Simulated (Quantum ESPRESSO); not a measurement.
A run of Quantum ESPRESSO 7.5 is set up as follows.

Contents of run.py:

```python
import numpy as np
from ase.calculators.espresso import Espresso, EspressoProfile
from ase.io import read

atoms = read('CuCl2.cif')

input_data = {
    'control': {'calculation': 'scf', 'prefix': 'pwscf', 'outdir': './tmp', 'tprnfor': True, 'tstress': True, 'disk_io': 'nowf'},
    'system': {'ecutwfc': 55.0, 'ecutrho': 440.0, 'nbnd': 19, 'occupations': 'smearing', 'smearing': 'fd', 'degauss': 0.00367493},
    'electrons': {'conv_thr': 6e-10, 'electron_maxstep': 120, 'mixing_beta': 0.5},
}
pseudopotentials = {'Cl': 'cl_pbe_v1.4.uspp.F.UPF', 'Cu': 'Cu.paw.z_11.ld1.psl.v1.0.0-low.upf'}
profile = EspressoProfile(command='pw.x', pseudo_dir='pseudo')
dft = Espresso(profile=profile, input_data=input_data, pseudopotentials=pseudopotentials, kpts=(6, 6, 6), koffset=(0, 0, 0))
atoms.calc = dft

print(f'energy {atoms.get_potential_energy():.8f} eV')
print('forces (eV/A)')
print(np.round(atoms.get_forces(), 6))
print('stress (eV/A^3, Voigt)')
print(np.round(atoms.get_stress(), 8))
print(f'Fermi level {dft.get_fermi_level():.4f} eV')
```

Contents of CuCl2.cif:

```cif
data_CuCl2
_cell_length_a 4.52064800
_cell_length_b 4.52064800
_cell_length_c 4.31771200
_cell_angle_alpha 90.00000000
_cell_angle_beta 90.00000000
_cell_angle_gamma 90.00000000
_space_group_name_H-M_alt 'P1'
_space_group_name_Hall 'P 1'
_space_group_IT_number 1
loop_
_space_group_symop_operation_xyz
'x,y,z'
loop_
_atom_site_label
_atom_site_type_symbol
_atom_site_symmetry_multiplicity
_atom_site_Wyckoff_symbol
_atom_site_fract_x
_atom_site_fract_y
_atom_site_fract_z
_atom_site_occupancy
Cu1 Cu 1 a 0.0000000000 0.0000000000 0.0000000000 1
Cl1 Cl 1 a 0.0000000000 0.5000000000 0.0000000000 1
Cl2 Cl 1 a 0.5000000000 0.0000000000 0.0000000000 1
```

Potentials or basis: SSSP 1.3 efficiency PBE.

Command:

```bash
$ OMP_NUM_THREADS=1 python run.py
```

Predict the band gap on the k mesh.

none (metal or under the smearing width).

Predict the pressure.

0.2 GPa.

Caveat: this functional lacks dispersion, which binds the layers, so the pressure and a relaxed spacing across them are unreliable; an odd number of electrons without spin polarisation forces a metal; a magnetic or distorted state may lie lower; the run has no spin polarisation; semilocal functionals often make such compounds metallic where correlation or magnetic order opens a gap, which also shifts bond lengths. With open d or f shells a metallic result of PBE can be an artefact of self-interaction; +U or a hybrid may open a gap.

The PBE single point behind this (3 atoms in its input) took 79 s on one thread of Arm Neoverse V2. The host was shared with other jobs.
